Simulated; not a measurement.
**Te$_{4}$Mo$_{3}$ (R-3) under several functionals**

**Measured values to compare with.**

From “Superconducting properties of pseudobinary telluride Chevrel Phase Mo4Re2Te8”, 2022, arxiv:2206.02515, for a bulk crystal of Te4Mo3: lattice constant a 10.179 ± 0.001 Å; lattice constant c 11.674 ± 0.002 Å.

Plane-wave DFT with scalar-relativistic PAW potentials. The same structure was relaxed (cell and atoms, symmetry kept) in separate runs at each level. No spin polarisation.

How do the levels LDA, PBE, PBE+D3(BJ) compare?

| level | cutoff (eV) | k mesh | V (Å³/atom) | a (Å) | c (Å) |
| --- | --- | --- | --- | --- | --- |
| LDA | 420 | 6×6×6 | 24.124 | 10.030 | 11.631 |
| PBE+D3(BJ) | 420 | 6×6×6 | 24.321 | 10.077 | 11.615 |
| PBE | 420 | 6×6×6 | 26.385 | 10.339 | 11.971 |

The usual order of volumes, LDA < PBE, holds here (24.124, 26.385 Å³/atom). As a rule LDA overbinds; PBE's gradient term for exchange weakens bonds. Adding D3 to PBE changes the volume by -7.8 %; the term is attractive, so it pulls cells in. In metals the pairwise form ignores screening by the conduction electrons and often pulls in too far.

For PBE: Against the measured lattice constant a of Te4Mo3, 10.179 Å (quoted in “Superconducting properties of pseudobinary telluride Chevrel Phase Mo4Re2Te8”, 2022, arxiv:2206.02515), the calculated 10.339 Å is off by +1.6 %. A measured lattice constant c of Te4Mo3 is 11.674 Å (quoted in “Superconducting properties of pseudobinary telluride Chevrel Phase Mo4Re2Te8”, 2022, arxiv:2206.02515); the calculated 11.971 Å misses it by +2.5 %. The calculations are for 0 K without zero-point motion, and in metals axial ratios are sensitive to mesh and smearing.

Cost: 3 runs of about 84 core-minutes in all, on Arm Neoverse N1 (shared hosts).